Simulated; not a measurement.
# Cr2B (I4/mcm): reference runs

Aim: a first look at Cr2B with PBEsol, on the cell as given and on a disturbed one.

All numbers are computed with an electronic-structure code; they aren't measurements. Logs are shortened: lines on timing, memory, paths and dates and some standing lists are left out, and cuts for length are marked.

### Step 1. Starting point

It takes space group I4/mcm (No. 140, tetragonal). The conventional cell has a = 5.185 Å, b = 5.185 Å, c = 4.316 Å, α = 90.00°, β = 90.00°, γ = 90.00°. Cr (site symmetry m2m) has 4 B at 2.21 Å and 3 Cr at 2.45 to 2.48 Å as nearest neighbours. B (site symmetry 422) has 2 B at 2.16 Å and 8 Cr at 2.21 Å as nearest neighbours.

### Step 2. Single point, PBEsol, collinear spin, ferromagnetic start

input.yaml reads:

```yaml
crystal:
  lattice:
    - [-2.5925, 2.5925, 2.158]
    - [2.5925, -2.5925, 2.158]
    - [2.5925, 2.5925, -2.158]
  atoms:
    - { symbol: Cr, position: [0.833, 0.667, 0.5], spin: 3.0 }
    - { symbol: Cr, position: [0.333, 0.833, 0.166], spin: 3.0 }
    - { symbol: Cr, position: [0.167, 0.333, 0.5], spin: 3.0 }
    - { symbol: Cr, position: [0.667, 0.167, 0.834], spin: 3.0 }
    - { symbol: B, position: [0.75, 0.75, 0.0] }
    - { symbol: B, position: [0.25, 0.25, 0.0] }
hamiltonian:
  xc: pbesol
  pseudopotentials: { kind: paw }
magnetization:
  spin_polarized: true
kpoints:
  mp_grid: { grid: [8, 8, 8] }
scf:
  occupations: { method: fermi_dirac, width: 0.05 }
output:
  forces: true
  stress: true
  eigenvalues: true
```

Potentials or basis: built-in PAW.

Run with:

```
> dft run input.yaml --threads 2 --pin off --max-ram 5632MiB --backend cpu --events-out ev --progress --plain --runs-dir out
```

Output:

```text
Warning: RAYON_NUM_THREADS=2 ignored (pool sized by the plan → 2); use --threads N
Engine: dft, aarch64-unknown-linux-gnu
Pseudopotentials: kind: paw
Pseudopotential: Cr, paw, valence charge 14, recommended cutoff 420 eV (normal), Cr.paw
Pseudopotential: B, paw, valence charge 3, recommended cutoff 420 eV (normal), B.paw
Functional definition: PBEsol
  exchange = pbesol_x
  correlation = pbesol_c
Crystal: 6 atoms, lattice volume = 58.016 Å³
Basis set: ecut = 420 eV, 1135 PW (Γ), exchange–correlation on 60×60×60 points (8 copies of the dense FFT grid, shifted against one another)
Bands: 45, of which v1, the nominal top of the filled ones, is band 31 counted from 1 (30 counted from 0)
Symmetry: 16 space group operations
Space group: I4/mcm (ITA 140), of the structure as read, at distance tolerance 3.9e-5 Å
Magnetic group: BNS 140.541 (UNI 1201), of the structure as read, at distance tolerance 3.9e-5 Å
k-points: 59 of 512
Non-local potential: Cr, projectors of the file, l = 0: 3, l = 1: 2, l = 2: 3, l = 3: 1
Non-local potential: B, projectors of the file, l = 0: 2, l = 1: 2, l = 2: 1
PAW form: soft (Blöchl's): semilocal exchange-correlation on the pseudo side does not see the compensation charge
PAW frozen core: Cr, regenerated for the run's functional, and the local potential with it (the file was generated under x = pbe(κ = 0.804, μ = 0.2195149727645171), c = pbe(β = 0.06672455060314922))
PAW frozen core: B, regenerated for the run's functional, and the local potential with it (the file was generated under x = pbe(κ = 0.804, μ = 0.2195149727645171), c = pbe(β = 0.06672455060314922))
PAW one-centre angular grid: Cr, 590 points (default); XC on 64 Gauss nodes
PAW one-centre angular grid: B, 110 points (default); XC on 64 Gauss nodes
Initial density: superposition of atomic densities (chi_scale 0.1, normalization cell)
Starting moments: Σ|m| = 12 μB on 4 of 6 sites
Initial wavefunctions: pseudopotential atomic-orbital guess
Functional: x = pbesol(κ = 0.804, μ = 0.12345679012345678), c = pbesol(β = 0.046)
SCF iter   1: F=—  HF=-13722.444488 eV  |F-HF|=—  |Δ(HF+E_count)|=         —  Δρ=3.17e-1 (↑3.17e-1 ↓1.01e-1)  dr2=4.77e1  dr2_m=1.90e1  M=1.367 μB ∫|m|=1.551 μB  β_m=0.30  ethr=3.10e-3  ⟨swp⟩=6.3  Hψ=17614  notcnv=0  defer=1
Mixer restart at iter 1: flushing history
preconditioner: auto → Kerker (q_TF=auto, 2.759 Å⁻¹)  [metal: Δε(μ)=0.003 eV  Ē_g=7.700 eV  σ=0.050 eV  W_gap=0.02  n_scr=16 (ndim 8)  ℏωp=26.7 eV  f_vac=0.000  D(μ)=3.50/eV (n_scr^D=34)]
spin=Collinear: Kerker preconditioning applied to the charge; magnetization (m = ρ↑ − ρ↓) channel mixes plain (no charge-response kernel on spin).
SCF iter   2: F=—  HF=-13709.759015 eV  |F-HF|=—  |Δ(HF+E_count)|=    1.27e1  Δρ=1.92e-1 (↑1.92e-1 ↓8.62e-2)  dr2=1.31e1  dr2_m=9.16e0  M=1.364 μB ∫|m|=1.530 μB  β_m=0.51  ethr=3.10e-3  ⟨swp⟩=3.0  Hψ=12029  notcnv=0  defer=382
SCF iter   3: F=—  HF=-13704.295361 eV  |F-HF|=—  |Δ(HF+E_count)|=    5.46e0  Δρ=4.64e-2 (↑4.10e-2 ↓4.64e-2)  dr2=1.44e-1  dr2_m=9.27e-1  M=0.768 μB ∫|m|=0.880 μB  β_m=0.72  ethr=3.10e-3  ⟨swp⟩=2.8  Hψ=10626  notcnv=0  defer=375
SCF iter   4: F=—  HF=-13704.514018 eV  |F-HF|=—  |Δ(HF+E_count)|=   2.19e-1  Δρ=9.23e-3 (↑2.71e-3 ↓9.23e-3)  dr2=5.95e-2  dr2_m=1.47e-2  M=0.141 μB ∫|m|=0.192 μB  β_m=0.86  ethr=2.33e-4  ⟨swp⟩=3.0  Hψ=11158  notcnv=0  defer=353
SCF iter   5: F=—  HF=-13704.497134 eV  |F-HF|=—  |Δ(HF+E_count)|=   1.69e-2  Δρ=1.37e-3 (↑5.94e-4 ↓1.37e-3)  dr2=1.37e-3  dr2_m=2.42e-4  M=0.023 μB ∫|m|=0.033 μB  β_m=0.92  ethr=9.60e-5  ⟨swp⟩=2.0  Hψ=8356  notcnv=0  defer=353
SCF iter   6: F=—  HF=-13704.499292 eV  |F-HF|=—  |Δ(HF+E_count)|=   2.16e-3  Δρ=1.70e-3 (↑1.70e-3 ↓1.24e-3)  dr2=3.93e-3  dr2_m=3.42e-5  M=0.009 μB ∫|m|=0.013 μB  β_m=0.92  ethr=2.22e-6  ⟨swp⟩=2.0  Hψ=10419  notcnv=0  defer=353
SCF iter   7: F=—  HF=-13704.499322 eV  |F-HF|=—  |Δ(HF+E_count)|=   3.03e-5  Δρ=4.41e-4 (↑3.23e-4 ↓4.41e-4)  dr2=8.35e-6  dr2_m=7.69e-5  M=0.009 μB ∫|m|=0.012 μB  β_m=0.96  ethr=2.22e-6  ⟨swp⟩=2.0  Hψ=9756  notcnv=0  defer=353
SCF iter   8: F=—  HF=-13704.499307 eV  |F-HF|=—  |Δ(HF+E_count)|=   1.54e-5  Δρ=4.21e-5 (↑4.21e-5 ↓4.12e-5)  dr2=6.27e-7  dr2_m=6.99e-7  M=0.001 μB ∫|m|=0.001 μB  β_m=0.98  ethr=1.35e-8  ⟨swp⟩=2.0  Hψ=8039  notcnv=0  defer=353
SCF iter   9: F=—  HF=-13704.499307 eV  |F-HF|=—  |Δ(HF+E_count)|=   1.82e-7  Δρ=1.97e-5 (↑1.53e-5 ↓1.97e-5)  dr2=2.39e-8  dr2_m=1.58e-7  M=0.000 μB ∫|m|=0.001 μB  β_m=0.98  ethr=1.01e-9  ⟨swp⟩=2.0  Hψ=7037  notcnv=0  defer=353
SCF iter  10: F=—  HF=-13704.499307 eV  |F-HF|=—  |Δ(HF+E_count)|=   1.95e-8  Δρ=2.54e-6 (↑9.06e-7 ↓2.54e-6)  dr2=3.59e-9  dr2_m=1.09e-9  M=0.000 μB ∫|m|=0.000 μB  β_m=0.99  ethr=3.86e-11  ⟨swp⟩=2.0  Hψ=8071  notcnv=0  defer=353
SCF iter  11: F=—  HF=-13704.499307 eV  |F-HF|=—  |Δ(HF+E_count)|=   1.14e-9  Δρ=3.79e-7 (↑2.52e-7 ↓3.79e-7)  dr2=1.97e-10  dr2_m=6.49e-12  M=0.000 μB ∫|m|=0.000 μB  β_m=0.99  ethr=5.79e-12  ⟨swp⟩=2.0  Hψ=6626  notcnv=0  defer=353
SCF iter  12: F=-13704.499307 eV  HF=-13704.499307 eV  |F-HF|=0.00e0  |Δ(HF+E_count)|=  7.28e-12  Δρ=4.39e-8 (↑4.39e-8 ↓4.32e-8)  dr2=2.55e-12  dr2_m=1.94e-14  M=0.000 μB ∫|m|=0.000 μB  ethr=1.00e-12  ⟨swp⟩=7.3  Hψ=15950  notcnv=0
SCF 1 converged in 12 iterations: F = -13704.499307 eV  dr2 = 2.55e-12
WARN: the starting moments were not kept: the SCF closed with an absolute magnetisation of 2.8e-7 μB, where they sum to 12 μB in size (4 sites). That is at most 0.1 of that sum. Measured as dr2_m measures the in/out step, that magnetisation stands 1.3e-14 eV from none, at or under the dr2_threshold of 1.0e-7 eV: it is no larger than a step whose dr2_m would equal this threshold. The system may hold no moment; this SCF shows only that its start led to no more than that. To try another start: raise the starting moments (crystal.atoms[].spin, magnetization.per_species, magnetization.initial_magnetization, or on a non-collinear deck that types none of these the spinor_matrix: blocks that start its atoms; where the total moment is fixed, keep their sum and leave initial_magnetization as it is; typed ones take the place of any that the run laid by itself, positive ones on a crystal's lanthanoids without a Hubbard term where scf.initial_density.shell_occupations: [] is typed) or, if the notice of its spin-set hold's release reads "site moments contracting" or "site moments show no strong build", lengthen the hold (scf.mixing.spin_hold: { on: { confirm: 4 } }). Each may lead to a state that holds a moment. A second SCF, from the converged charge density, with the starting moments and any scf.initial_density.shell_occupations laid on it anew, would have followed, and was not run: the deck does not ask for one (magnetization.retry_lost_moments is false, the default). To let it run, set magnetization.retry_lost_moments: true and run the deck again, where that key's refused combinations let it; where memory then withholds it, that run's warning says so.
SCF converged after 12 iterations
Magnetization: 0.0000 μB (31.0000 up, 31.0000 down)
Absolute magnetization: 0.0000 μB (∫|ρ↑−ρ↓|, with the PAW one-centre terms)
Spin contamination: 0.0000 ħ² per cell (⟨S²⟩ above its minimum at these occupations)
Per-site moments (μB) at R_I (Å): [(4.1454558889887826e-8, 0.9126584618409636), (4.145455877099128e-8, 0.9126584618409636), (4.14545587504895e-8, 0.9126584618409638), (4.145455866337471e-8, 0.9126584618409638), (4.703510985088272e-9, 0.8901749999999997), (4.703511017526138e-9, 0.8901749999999997)]
Free energy (F): -13704.499307 eV
Harris-Foulkes:  -13704.499307 eV  (|F-HF|=0.00e0)
Internal energy: -13704.452071 eV  (E = F + TS)
E sigma→0 (E₀):  -13704.475689 eV
Entropy (-TS):   -0.047236 eV (-7.873 meV/atom)
Fermi energy:    17.800823 eV
--- Per-component energies (eV) ---
  E_band       = -595.898330
  E_kinetic    = 1468.064342
  E_local      = -5143.851670  (includes V_loc(G=0)·N_el)
  E_nonlocal   = 338.486997
  E_hartree    = 2243.639783
  E_xc         = -622.099489
  E_vxc        = -791.432508  (∫ρ·V_xc dr)
  E_paw        = -4815.647687  (= ΣΔE_a)
  E_vpaw       = -954.446644  (= ΣTr[D̂ρ^β])
  E_aug_tail   = 0.001597  (compensation charges beyond the density's cutoff)
  E_ewald      = -7173.715364
  E_core_change = 0.669420  (= ΣΔE_core)
  E_smearing   = -0.047236  (= −TS)
  E_closure    = 0.000000  (closes the sum)
  Σ components = -13704.499307   (vs F -13704.499307, Δ=0.00e0)
--- Forces (eV/Å), atoms counted from 1 ---
  atom   1  Cr    -0.02765445     0.02765445    -0.00000000
  atom   2  Cr     0.02765445     0.02765445     0.00000000
  atom   3  Cr     0.02765445    -0.02765445     0.00000000
  atom   4  Cr    -0.02765445    -0.02765445    -0.00000000
  atom   5  B      0.00000000     0.00000000     0.00000000
  atom   6  B      0.00000000     0.00000000    -0.00000000
  max |Σ_I F_I| component: 9.02e-17 eV/Å
--- Stress (GPa, compression-positive) ---
      -15.984671       0.000000      -0.000000
        0.000000     -15.984671      -0.000000
       -0.000000       0.000000     -15.953626
  P = ⅓ Tr σ = -15.9743 GPa (-159.743 kbar)
--- Band table (eV; the first three rows and the last of 118) ---
  k-point 0 ↑: bands = ["-53.7121", "-53.6087", "-53.5268", "-53.5268", "-25.2733", "-25.2733", "-25.2613", "-25.2611", "-25.2611", "-25.1799", "-25.1398", "-25.0407", "-24.9621", "-24.7634", "-24.7365", "-24.7365", "6.4623", "11.6428", "13.4842", "13.7552", "14.1337", "14.1337", "14.9467", "15.1936", "15.1936", "15.3281", "15.3281", "15.8991", "17.1079", "17.3145", "17.7398", "18.0481", "18.0481", "18.4445", "19.0402", "19.0402", "19.6300", "20.6427", "21.3837", "21.3837", "22.3945", "22.3945", "23.5337", "23.7663", "24.8158"]
  k-point 1 ↑: bands = ["-53.7067", "-53.6096", "-53.5314", "-53.5268", "-25.2916", "-25.2855", "-25.2734", "-25.2615", "-25.2272", "-25.1674", "-25.1249", "-25.0510", "-24.9461", "-24.7670", "-24.7566", "-24.7377", "6.6118", "11.7233", "13.1884", "13.2002", "14.4012", "14.4833", "15.0127", "15.1595", "15.1840", "15.2088", "15.3706", "15.8348", "17.1710", "17.3245", "17.7280", "17.8166", "17.9472", "18.6487", "19.0455", "19.1816", "19.6498", "20.5122", "20.8774", "21.4529", "22.1963", "22.2960", "23.8578", "23.9091", "25.4374"]
  k-point 2 ↑: bands = ["-53.6924", "-53.6115", "-53.5440", "-53.5269", "-25.3115", "-25.2956", "-25.2735", "-25.2544", "-25.2099", "-25.1459", "-25.0936", "-25.0749", "-24.9083", "-24.8052", "-24.7782", "-24.7411", "7.0234", "11.9450", "12.3792", "12.7889", "14.4242", "14.6975", "14.8796", "15.1344", "15.1888", "15.4145", "15.4822", "15.7228", "17.3221", "17.5032", "17.5389", "17.6857", "17.7038", "18.8845", "19.0114", "19.4104", "19.6922", "20.1243", "20.3681", "21.4402", "21.7643", "22.1571", "24.0825", "24.5980", "26.2205"]
  k-point 58 ↓: bands = ["-53.6132", "-53.6132", "-53.5791", "-53.5701", "-25.4620", "-25.3639", "-25.2605", "-25.1706", "-25.1706", "-25.1583", "-25.0163", "-24.9509", "-24.8462", "-24.8462", "-24.8246", "-24.8246", "8.8887", "11.2345", "12.0911", "12.0911", "13.6835", "14.2512", "14.2512", "15.2448", "15.4407", "16.1844", "16.5706", "16.6294", "16.6294", "16.7493", "17.2602", "17.7471", "18.0833", "18.0833", "18.7963", "19.3784", "19.3784", "19.6823", "19.8902", "19.8902", "19.9329", "21.5995", "25.3509", "25.3509", "26.6795"]
```

It took 14 s on 2 threads of Arm Neoverse V2, shared host; peak memory 0.56 GiB.

What came out:

* Free energy: -13704.4993 eV
* Pressure: -16.0 GPa
* Largest force: 0.039 eV/Å
* Band gap on the k mesh: none (metal or under the smearing width)
* Net moment: 0.00 μB per cell
* Absolute moment: 0.00 μB per cell

Forces in eV/Å, atoms in the order of the input:
```
Cr  -0.028  0.028  0.000
Cr   0.028  0.028  0.000
Cr   0.028 -0.028  0.000
Cr  -0.028 -0.028  0.000
B    0.000  0.000  0.000
B    0.000  0.000  0.000
```

Levels at points of the mesh, in eV from the Fermi level:
Spin up:
```
              k point  band 27  band 28  band 29  band 30  band 31  band 32  band 33  band 34  band 35  band 36
   (0.00, 0.00, 0.00)    -2.47    -1.90    -0.69    -0.49    -0.06     0.25     0.25     0.64     1.24     1.24
  (0.00, 0.00, -0.50)    -2.12    -1.56    -0.56    -0.47    -0.27     0.20     0.21     0.51     1.28     1.71
  (0.00, -0.50, 0.00)    -1.90    -1.90    -1.16    -1.16     0.20     0.20     1.10     1.10     1.32     1.32
(-0.50, -0.50, -0.50)    -1.23    -1.17    -1.17    -1.05    -0.54    -0.05     0.28     0.28     1.00     1.58
```
Spin down:
| k point | band 29 | band 30 | band 31 | band 32 | band 33 | band 34 |
| --- | --- | --- | --- | --- | --- | --- |
| (0.00, 0.00, 0.00) | -0.69 | -0.49 | -0.06 | 0.25 | 0.25 | 0.64 |
| (0.00, 0.00, -0.50) | -0.56 | -0.47 | -0.27 | 0.20 | 0.21 | 0.51 |
| (0.00, -0.50, 0.00) | -1.16 | -1.16 | 0.20 | 0.20 | 1.10 | 1.10 |
| (-0.50, -0.50, -0.50) | -1.17 | -1.05 | -0.54 | -0.05 | 0.28 | 0.28 |

Caveat: the starting moments collapsed, and a magnetic state may lie lower; so large a pressure means that the cell lies far from this level's equilibrium, or that cutoff or potentials fall short; the PAW data sets come from PBE, with cores solved anew for the run's functional, which leaves a small shift of forces and pressure; the starting moments weren't kept.

### Step 3. Single point, PBEsol, collinear spin, ferromagnetic start (atoms moved at random, drawn with an rms of 0.05 Å)

input.yaml reads:

```yaml
crystal:
  lattice:
    - [-2.5925, 2.5925, 2.158]
    - [2.5925, -2.5925, 2.158]
    - [2.5925, 2.5925, -2.158]
  atoms:
    - { symbol: Cr, position: [0.839093, 0.65813, 0.499115], spin: 3.0 }
    - { symbol: Cr, position: [0.346068, 0.849158, 0.184108], spin: 3.0 }
    - { symbol: Cr, position: [0.175297, 0.351919, 0.506616], spin: 3.0 }
    - { symbol: Cr, position: [0.668282, 0.159756, 0.845864], spin: 3.0 }
    - { symbol: B, position: [0.755805, 0.76123, 0.004572] }
    - { symbol: B, position: [0.25943, 0.26076, 0.004415] }
hamiltonian:
  xc: pbesol
  pseudopotentials: { kind: paw }
magnetization:
  spin_polarized: true
kpoints:
  mp_grid: { grid: [8, 8, 8] }
scf:
  occupations: { method: fermi_dirac, width: 0.05 }
output:
  forces: true
  stress: true
  eigenvalues: true
  write_density: true
  write_potential: true
  elf: true
  volumetric_format: npy
```

Potentials or basis: built-in PAW.

Run with:

```
> dft run input.yaml --threads 2 --pin off --max-ram 5632MiB --backend cpu --events-out ev --progress --plain --runs-dir out
```

Output:

```text
Warning: RAYON_NUM_THREADS=2 ignored (pool sized by the plan → 2); use --threads N
[... 7 set-up lines as earlier in the session ...]
Crystal: 6 atoms, lattice volume = 58.016 Å³
[... 58 lines left out ...]
  E_aug_tail   = 0.001520  (compensation charges beyond the density's cutoff)
  E_ewald      = -7163.823882
  E_core_change = 0.669420  (= ΣΔE_core)
  E_smearing   = -0.044830  (= −TS)
  E_closure    = 0.000000  (closes the sum)
  Σ components = -13704.398908   (vs F -13704.398908, Δ=0.00e0)
--- Forces (eV/Å), atoms counted from 1 ---
  atom   1  Cr     0.83168051    -0.07774919     0.27816297
  atom   2  Cr    -0.40571053    -0.17031587    -0.23877207
  atom   3  Cr    -0.44085800     0.34508140    -0.54513766
  atom   4  Cr     0.31297062    -0.62613839     0.90954445
  atom   5  B     -0.26504114     0.60566524    -0.24211966
  atom   6  B     -0.03304995    -0.07656129    -0.16167017
  max |Σ_I F_I| component: 1.81e-5 eV/Å
--- Stress (GPa, compression-positive) ---
      -16.899403      -0.382007       0.060107
       -0.382008     -14.925801      -0.099541
        0.060107      -0.099541     -15.596654
  P = ⅓ Tr σ = -15.8073 GPa (-158.073 kbar)
--- Band table (eV; the first three rows and the last of 520) ---
  k-point 0 ↑: bands = ["-53.7002", "-53.5928", "-53.5066", "-53.5040", "-25.3116", "-25.2612", "-25.2483", "-25.2269", "-25.1887", "-25.1614", "-25.1434", "-25.0259", "-24.9938", "-24.7590", "-24.7046", "-24.6674", "6.4950", "11.7549", "13.4719", "13.8376", "14.0534", "14.1733", "14.9352", "15.0950", "15.2003", "15.2474", "15.3039", "15.8868", "17.1611", "17.5386", "17.6278", "17.9478", "18.1095", "18.5774", "18.9647", "19.0867", "19.6307", "20.6995", "21.4593", "21.5540", "22.5245", "22.5694", "23.4047", "23.6083", "24.7840"]
  k-point 1 ↑: bands = ["-53.6948", "-53.5934", "-53.5099", "-53.5056", "-25.3150", "-25.2764", "-25.2530", "-25.2308", "-25.1899", "-25.1343", "-25.1283", "-25.0349", "-24.9734", "-24.7636", "-24.7247", "-24.6689", "6.6435", "11.8276", "13.1880", "13.2335", "14.3587", "14.5216", "14.9924", "15.0673", "15.1679", "15.2408", "15.3052", "15.8225", "17.2230", "17.5378", "17.6327", "17.8302", "17.9245", "18.7384", "18.9700", "19.2241", "19.6521", "20.5719", "20.9546", "21.5563", "22.2940", "22.4289", "23.7208", "23.7611", "25.4644"]
  k-point 2 ↑: bands = ["-53.6805", "-53.5945", "-53.5231", "-53.5059", "-25.3208", "-25.2856", "-25.2678", "-25.2283", "-25.1911", "-25.1130", "-25.0848", "-25.0524", "-24.9294", "-24.7831", "-24.7668", "-24.6722", "7.0523", "12.0237", "12.3801", "12.8390", "14.3789", "14.6910", "14.9141", "15.1519", "15.1656", "15.3790", "15.4390", "15.7646", "17.3473", "17.5368", "17.5930", "17.6857", "17.7427", "18.9230", "18.9750", "19.4524", "19.7070", "20.1876", "20.3887", "21.4318", "21.7830", "22.2516", "23.8828", "24.4945", "26.3536"]
  k-point 259 ↓: bands = ["-53.5955", "-53.5786", "-53.5761", "-53.5548", "-25.4414", "-25.3296", "-25.2887", "-25.1711", "-25.1400", "-25.1027", "-24.9960", "-24.9742", "-24.8401", "-24.8219", "-24.8098", "-24.7829", "8.8864", "11.2824", "12.1255", "12.1442", "13.6442", "14.3274", "14.4160", "15.1775", "15.4634", "16.0075", "16.4809", "16.6144", "16.6827", "16.7955", "17.4074", "17.6473", "17.9522", "18.2353", "18.8584", "19.3424", "19.6163", "19.7138", "19.8536", "19.8694", "20.0211", "21.4929", "25.1426", "25.3170", "26.7687"]
```

Run time: 2.1 min. Hardware: 2 threads of Arm Neoverse V2, shared host; peak memory 1.1 GiB.

Results:

- Free energy: -13704.3989 eV
- Pressure: -15.8 GPa
- Largest force: 1.148 eV/Å
- Band gap on the k mesh: none (metal or under the smearing width)
- Net moment: 0.00 μB per cell
- Absolute moment: 0.00 μB per cell

Forces in eV/Å, atoms in the order of the input:
```
Cr   0.832 -0.078  0.278
Cr  -0.406 -0.170 -0.239
Cr  -0.441  0.345 -0.545
Cr   0.313 -0.626  0.910
B   -0.265  0.606 -0.242
B   -0.033 -0.077 -0.162
```

Caveat: the starting moments collapsed, and a magnetic state may lie lower; the PAW data sets come from PBE, with cores solved anew for the run's functional, which leaves a small shift of forces and pressure; the starting moments weren't kept.
